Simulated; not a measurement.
**What DFT gives for AlFe₂B₂**

```
Al B Fe
1.0
     2.90010    0.00000    0.00000
     1.45005   -5.47974    0.00000
     0.00000    0.00000   -2.85248
Al B Fe
1 2 2
Direct
  0.00000 0.00000 0.00000
  0.22000 0.56000 0.00000
  0.78000 0.44000 0.00000
  0.35200 0.29600 0.50000
  0.64800 0.70400 0.50000
```

Level: PBEsol, no spin polarisation; 420 eV; 8×8×8 Γ-centred mesh; fermi-dirac occupations (width 0.0129 eV); the program, fixed geometry.

What is the formation energy?

-0.32 eV an atom against the elements' usual phases (free molecules for gases, crystals otherwise, with no correction for O₂ or N₂), so it is bound against them; other compounds may still compete. Relaxing would lower it.

Is the cell too large or too small?

The pressure is -0.4 GPa (compression positive), so with the atoms held at these fractions the cell is close to zero pressure; the forces are large, so a full relaxation may end otherwise. The principal stresses -10.2, 0.4, 8.6 GPa differ, so its shape would change too.

Is there a gap?

It is a metal, with about 5.6 states/eV a cell as the mean within 0.25 eV of the Fermi level, mostly Fe d (88 %).

Which element gives electrons and which takes them?

Bader charges in e: Al +1.58, Fe -0.28, B -0.52. In the mean Al gives up most and B takes most.

Which atom feels the largest force, and which way?

The largest is on B2 (and as large on other atoms): 2.98 eV/Å, components (0.00, -2.98, 0.00). It makes 114° with the line to a nearest neighbour, B3 at 1.59 Å.

Origin: a database entry at a rescaled volume. Caveats: no spin polarisation, so a magnetic state may lie lower; forces this large suggest misplaced atoms in the database entry; atoms or cell far from equilibrium.

Cost: the run behind this (5 atoms in its input) took 67 s (wall time) on one thread (processor not recorded). The program was a development build.
